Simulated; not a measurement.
Runs of the program on ThGe2Rh2. The structure is tetragonal, space group I4/mmm (No. 139). The conventional cell has a = 4.230 Å, b = 4.230 Å, c = 10.042 Å, α = 90.00°, β = 90.00°, γ = 90.00°. Around Th (site symmetry 4/mmm) lie 8 Ge at 3.24 Å and 8 Rh at 3.28 Å. Rh (site symmetry -4m2) has 4 Ge at 2.46 Å as nearest neighbours. Ge (site symmetry 4mm) has 4 Rh at 2.46 Å and 1 Ge at 2.51 Å as nearest neighbours.

```tsv
task	level	potentials or basis	cell	cutoff (eV)	smearing	gap on the mesh (eV)	pressure (GPa)	V0 of scaled cells (Å³/atom)	B0 (GPa)	largest force (eV/Å)
single point	PBE	built-in PAW	atoms moved at random, drawn with an rms of 0.05 Å	420	fermi-dirac 0.05 eV	none	5.1	-	-	0.86
single point	PBE	built-in PAW	as given	420	fermi-dirac 0.05 eV	none	4.7	-	-	0.54
density of states	RPBE+D3(BJ)	built-in PAW earlier set	volume scaled by 1.25	640	methfessel-paxton 0.1 eV	none	-39.3	-	-	(b)
equation of state	PBE	built-in PAW	as given	420	fermi-dirac 0.05 eV	-	-	18.49	(a)	-
equation of state	r2SCAN+D3(BJ)	built-in PAW accurate	as given	640	gaussian 0.1 eV	-	-	17.97	173	-
```

Alike in all rows: no spin polarisation; k mesh 9 × 9 × 9.

Task: Fill in the values left out.

Result: (a) 154; (b) 0.44.

Caveats: spin-orbit coupling is left out, which moves the levels of the heavy elements; the cell's inner coordinates are idealised or old, which leaves forces on the atoms; the cell was scaled at fixed shape and fractional positions, which overstates the stiffness of a crystal with free parameters, most of all of layers and chains (some runs); pairwise dispersion overbinds metals, which lowers pressure and volume (some runs); the PAW data sets come from PBE, with cores solved anew for the run's functional, which leaves a small shift of forces and pressure (some runs); the magnetic or orbital state may not be the lowest (some runs); the PAW data sets were made with another functional, which shifts forces and pressure a little (some runs).

A k mesh can miss the band edges, and the runs leave out spin-orbit coupling on Ge, Rh, Th.

A gap of «none» marks a metal or a gap under the smearing width.

Timing: 5 timed runs behind this (inputs of 5 atoms) took 7.3 s to 4 min of wall time each (median 60 s), on 2 threads of Arm Neoverse V2. For example: PBE single point (2 runs), 7.3 to 63 s each; PBE equation of state, 52 s; r2SCAN+D3(BJ) equation of state, 4 min. Each time covers all that its run computed. The hosts were shared, so the times are rough. The program was a development build.
